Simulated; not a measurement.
Input and command of a plane-wave DFT calculation:

```yaml
crystal:
  lattice:
    - [4.0355066864, 0.0, 0.0]
    - [-2.0177533432, 3.4948513076, 0.0]
    - [0.0, 0.0, 5.3482666171]
  atoms:
    - { symbol: Sn, position: [0.3333333333, 0.6666666667, 0.25] }
    - { symbol: Sn, position: [0.6666666667, 0.3333333333, 0.75] }
    - { symbol: Pt, position: [0.0, 0.0, 0.0] }
    - { symbol: Pt, position: [0.0, 0.0, 0.5] }
basis:
  ecutwfc: 420
kpoints:
  mp_grid: { grid: [12, 12, 8] }
hamiltonian:
  xc: pbesol
scf:
  occupations: { method: gaussian, width: 0.1 }
output:
  forces: true
  stress: true
  eigenvalues: true
relax:
  adjacent_minimum: "off"
  f_tol: 0.008
  max_steps: 50
  cell: { stress_tol: 0.08, p_target: 10.0 }
```

```bash
dft run input.yaml --threads 1 --pin off --max-ram 2560MiB --backend cpu --events-out ev --progress --plain --runs-dir out
```

Processor: Arm Neoverse N1, 1 thread, on a host shared with other jobs.

**Question.** How long does it run, and how much memory does it take?

**Answer.** About 99 s on 1 thread of Arm Neoverse N1, on a shared host, peak memory 0.48 GiB. It solves 39 bands at 95 k points (the mesh reduced by symmetry) with about 1457 plane waves (on the last cell), in 23 SCF iterations over 4 ionic steps.
